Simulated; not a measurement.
## TlBiS$_{2}$, one cell by several methods

```
Tl Bi S
1.0
     2.05887    1.18869    7.31489
    -2.05887    1.18869    7.31489
     0.00000   -2.37737    7.31489
Tl Bi S
1 1 2
Direct
  0.50000 0.50000 0.50000
  0.00000 0.00000 0.00000
  0.26240 0.26240 0.26240
  0.73760 0.73760 0.73760
```

Atoms are numbered in the order listed.

The conventional cell has a = 4.118 Å, b = 4.118 Å, c = 21.945 Å, α = 90.00°, β = 90.00°, γ = 120.00°. Tl (atom 1) is surrounded by 6 S at 3.17 Å. Bi (atom 2) is surrounded by 6 S at 2.84 Å. Around S (atom 3) lie 3 Bi at 2.84 Å and 3 Tl at 3.17 Å.

Structure: COD 2209681, as refined from experiment and not relaxed. The listed cell was then made from it by scaling, straining or moving an atom.

No spin–orbit coupling, which matters for the heavy atoms here.

Levels of theory: DFT, PBEsol, PAW with the program's default frozen-core files, scalar-relativistic; DFT, PBEsol, all-electron LAPW, scalar-relativistic.

For PAW: a Γ-centred 8×8×8 k mesh, Fermi–Dirac smearing of 0.03 eV, cutoff 420 eV, no spin polarisation; the PAW files were made with PBE, and the program remakes their frozen cores for this functional. LAPW targets a basis error of 1 meV/atom. The runs share mesh, smearing and spin set-up. Plane-wave (PAW) pressures include the program's estimate of the Pulay term.

Stress and pressure are positive in compression.

The change that made this cell: volume scaled by 1.01.

PAW results:

```csv
quantity,PAW
pressure (GPa),-1.14
stress xx (GPa),-1.16
stress zz (GPa),-1.10
"force on S3, z (eV/Å)",-0.028
band gap (eV),0.274
```

**Question.** What does LAPW (all electrons) give for the same quantities?

**Answer.** 
```tsv
quantity	LAPW
pressure (GPa)	-1.13
stress xx (GPa)	-1.15
stress zz (GPa)	-1.08
force on S3, z (eV/Å)	-0.029
band gap (eV)	0.274
```

Of two timed runs behind this (inputs of 4 atoms), the shorter took 13 s of wall time and the longer 91 s, on one thread of Arm Neoverse V2. Launch command: `dft run input.yaml --threads 1 --pin off --max-ram 4096MiB --backend cpu --events-out ev --progress --plain --runs-dir out`. The hosts were shared with other jobs. The program was a development build.
